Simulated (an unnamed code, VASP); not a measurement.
MgSe in VASP and in the unnamed code

Contents of INCAR:

```
PREC     = Accurate       # precision mode
ENCUT    = 520            # plane-wave cutoff, eV
EDIFF    = 1E-6           # SCF threshold, eV
ISMEAR   = 0              # smearing method
SIGMA    = 0.05           # smearing width, eV
LREAL    = False          # projectors in reciprocal space
LASPH    = True           # aspherical terms in the spheres
NELM     = 80             # most SCF steps
ALGO     = Normal         # electronic algorithm
ISIF     = 2              # what is computed and relaxed
LWAVE    = False          # write WAVECAR
LCHARG   = False          # write CHGCAR
GGA      = PS             # functional
NBANDS   = 11             # bands
```

Contents of KPOINTS:

```
regular mesh
0
Gamma
  8 8 8
```

Contents of POSCAR:

```
MgSe
1.0
    0.0000000000      2.7255000000      2.7255000000
    2.7255000000      0.0000000000      2.7255000000
    2.7255000000      2.7255000000      0.0000000000
Mg Se
1 1
Direct
    0.0000000000      0.0000000000      0.0000000000
    0.4656026417      0.4656026417      0.5343973583
```

Input for the unnamed code:

```yaml
crystal:
  lattice:
    - [0.0, 2.7255, 2.7255]
    - [2.7255, 0.0, 2.7255]
    - [2.7255, 2.7255, 0.0]
  atoms:
    - { symbol: Mg, position: [0.0, 0.0, 0.0] }
    - { symbol: Se, position: [0.4656026417, 0.4656026417, 0.5343973583] }
basis:
  ecutwfc: 420
kpoints:
  mp_grid: { grid: [8, 8, 8] }
hamiltonian:
  xc: pbesol
scf:
  occupations: { method: gaussian, width: 0.05 }
output:
  forces: true
  stress: true
  eigenvalues: true
```

Change from the starting cell: all Se atoms moved +0.188 Å, as atom 2 towards its neighbour atom 1 (Mg) at 2.725 Å.

Alike in both runs: task single point; functional PBEsol; k mesh 8 × 8 × 8; occupations gaussian, width 0.05 eV; no spin polarisation.

|  | VASP | unnamed code |
| --- | --- | --- |
| version | VASP 6.6.1 | unnamed code |
| potentials or method | VASP PAW PBE potentials, release 64 (Mg, Se) | scalar-relativistic, plane waves, PAW |
| plane-wave cutoff (eV) | 520 | 420 |
| valence electrons in the cell | 8 | 26 |

|  | VASP | unnamed code | unnamed code less VASP |
| --- | --- | --- | --- |
| gap on the k mesh at the Fermi level (eV) | 1.78 | 1.79 | +0.013 |
| least direct gap on the mesh (eV) | 2.50 | 2.50 | -0.001 |
| pressure (GPa) | 0.8 | 0.9 | +0.05 |
| largest component of the traceless stress (GPa) | 2.33 | 2.32 | -0.011 |
| rms of the force components (eV/Å) | 0.320 | 0.318 | -0.0022 |

Atom by atom the forces differ by 0.002 eV/Å (rms over components). The two sets of potentials don't hold the same shells in valence.

Caveats: the PAW data sets were made with another functional, which shifts forces and pressure a little (VASP). A k mesh can miss the band edges.

How long it took:

|  | VASP | unnamed code |
| --- | --- | --- |
| wall time | not given | 2.5 s |
| run on | 1 core | 1 thread |
| processor | Intel Xeon 6975P-C (Granite Rapids) | not recorded |
| launch command | `mpirun -np 1 vasp_std > vasp.out` | `dft run input.yaml --threads 1 --pin off --max-ram 1228MiB --backend cpu --events-out ev --progress --plain --runs-dir out` |

Each run was timed once on a host shared with other jobs, which can slow it. A time includes anything else that the run computed. The unnamed code was a development build.
